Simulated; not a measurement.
# PtSe2: pulling the crystal apart

This session takes PtSe2 and sets out to open the crystal across a (1 0 0) plane.

The COD entry's cell or inner coordinates are ideal or old and differ from later refinements, so a difference from it is no clean test against experiment.

Program: an electronic-structure code. Level of theory: DFT PBE, scalar-relativistic, plane waves, PAW. These are calculated values, not measurements.

**1. The starting structure**

Symmetry: P-3m1, No. 164, trigonal system. Conventional cell: a = 3.724 Å, b = 3.724 Å, c = 5.062 Å, α = 90.00°, β = 90.00°, γ = 120.00°. Around Pt (site symmetry -3m) lie 6 Se at 2.49 Å. Se (site symmetry 3m) has 3 Pt at 2.49 Å in its first shell of neighbours.

Structure file:

```xyz
12
Lattice="1.8620 -3.2251 0.0000 0.0000 0.0000 -5.0620 11.1720 6.4502 0.0000" Properties=species:S:1:pos:R:3 pbc="T T T"
Pt    0.0000    0.0000    0.0000
Pt    3.7240    0.0000    0.0000
Pt    5.5860    3.2251    0.0000
Pt    9.3100    3.2251    0.0000
Se    1.8620   -1.0750   -3.7965
Se    3.7240    2.1501   -3.7965
Se    7.4480    2.1501   -3.7965
Se    9.3100    5.3751   -3.7965
Se    1.8620    1.0750   -1.2655
Se    5.5860    1.0750   -1.2655
Se    7.4480    4.3001   -1.2655
Se   11.1720    4.3001   -1.2655
```

No relaxation comes first: the listed cell is the starting point.

**2. The reference: the undisturbed cell on the scan's mesh**

Contents of input.yaml:

```yaml
crystal:
  lattice:
    - [1.8620003023, -3.2250791273, 0.0]
    - [0.0, 0.0, -5.062]
    - [11.1720018138, 6.4501582546, 0.0]
  atoms:
    - { symbol: Pt, position: [0.0, 0.0, 0.0] }
    - { symbol: Pt, position: [0.5, 0.0, 0.25] }
    - { symbol: Pt, position: [0.0, 0.0, 0.5] }
    - { symbol: Pt, position: [0.5, 0.0, 0.75] }
    - { symbol: Se, position: [0.5, 0.75, 0.0833333333] }
    - { symbol: Se, position: [0.0, 0.75, 0.3333333333] }
    - { symbol: Se, position: [0.5, 0.75, 0.5833333333] }
    - { symbol: Se, position: [0.0, 0.75, 0.8333333333] }
    - { symbol: Se, position: [0.0, 0.25, 0.1666666667] }
    - { symbol: Se, position: [0.5, 0.25, 0.4166666667] }
    - { symbol: Se, position: [0.0, 0.25, 0.6666666667] }
    - { symbol: Se, position: [0.5, 0.25, 0.9166666667] }
basis:
  ecutwfc: 420
kpoints:
  mp_grid: { grid: [13, 9, 4] }
hamiltonian:
  xc: pbe
scf:
  occupations: { method: gaussian, width: 0.15 }
output:
  forces: true
  stress: true
  eigenvalues: true
  write_density: true
  write_potential: true
  elf: true
  volumetric_format: npy
```

Launch:

```
dft run input.yaml --threads 2 --pin off --max-ram 5120MiB --backend cpu --events-out ev --progress --plain --runs-dir out
```

Further runs follow: At d = 1.00 Å; point d = 3.00 Å; d = 0.50 Å; At d = 2.00 Å; point d = 6.00 Å; point d = -0.30 Å; At d = 0.25 Å; d = 1.50 Å; d = 4.50 Å; d = 0.75 Å; point d = -0.15 Å.

What does the calculation give? Wanted: largest traction sampled.

**Answer**, as computed:

| quantity | value |
| --- | --- |
| energy at d = 6.00 Å | 1.48 J/m² |
| largest traction sampled | 15.4 GPa at d = 0.50 Å |

**Reading.** At the widest gap the traction has died away, so 1.48 J/m² is the unrelaxed work of separation, the sum of the two faces' energies. The traction peaks at 15.4 GPa near 0.50 Å, an estimate of the ideal strength of rigid blocks on this coarse sampling. Spin-orbit coupling is left out for Pt.

**Sources of the measured values.**

Angle-resolved photoemission on a single crystal, cleaved in situ and held at 20 K, shows a type-II Dirac point on the Γ–A line. It lies 1.48 eV below the Fermi level at kz = 0.37 c*, where c* = 2π/c, and the cone is strongly tilted along the out-of-plane direction [1].

X-ray photoelectron spectroscopy places the main Pt 4f component, assigned to PtSe₂, at about 72.3 eV in films made by selenising platinum layers 0.5 nm [4] and 5 nm [2] thick. Both spectra also contain smaller contributions from oxides and unreacted metal [2, 4]. A film grown by metal-organic chemical vapour deposition gives 73.3 eV, with C 1s as the charge reference [5]. The two positions differ by 1.0 eV, so the absolute binding energy is less certain than either figure suggests.

Raman spectroscopy at room temperature gives the in-plane Eg mode at about 175 cm⁻¹ and the out-of-plane A1g mode at 205 cm⁻¹ in a bulk crystal [1]. Selenised films give about 176 and 210 cm⁻¹, the Eg mode rising slightly as the film becomes thinner [2]. Rounded positions near 200 and 300 cm⁻¹, given for Eg and A1g in bulk and atomically thin samples [3], conflict with these measurements and should not be used for comparison. Anharmonicity and thermal expansion should put the room-temperature frequencies slightly below those of a static harmonic calculation.

A weaker feature near 230 cm⁻¹ in selenised films is attributed to a longitudinal optical mode by analogy with related layered compounds [2]. In the film from 0.5 nm of platinum it resolves into peaks near 230 and 237 cm⁻¹, assigned jointly to the A2u and Eu longitudinal modes [4].

Low-frequency Raman and coherent phonon spectroscopy follow the layer-breathing modes of films grown by molecular beam epitaxy on ZnO(0001). Through a linear chain model, these yield C33 = 31.8 ± 0.95 GPa and, extrapolated to the bulk, a cross-plane longitudinal sound velocity of 1873 ± 42 m/s [6].

Sources

[1] "Experimental evidence of type-II Dirac fermions in PtSe2" (2017, arXiv:1703.04242)
[2] "High-performance hybrid electronic devices from layered PtSe2 films grown at low temperature" (2016, arXiv:1606.08673)
[3] "Atomically thin noble metal dichalcogenide: a broadband mid-infrared semiconductor" (2018, doi:10.1038/s41467-018-03935-0)
[4] "Raman Characterization of Platinum Diselenide Thin Films" (2015, arXiv:1512.09317)
[5] "Metal-Organic Chemical Vapor Deposition of PtSe2" (2023, arXiv:2301.13709)
[6] "Phonon dynamics and thermal conductivity of PtSe2 thin films: Impact of crystallinity and film thickness on heat dissipation" (2021, arXiv:2111.13395)

Timing: 12 of the runs behind this (PBE single point; inputs of 12 atoms) needed 60 s to 2.2 min of wall time each (median 83 s), on 2 threads of virtual AMD Turin (Zen 5). The hosts were shared, and the program was a development build.
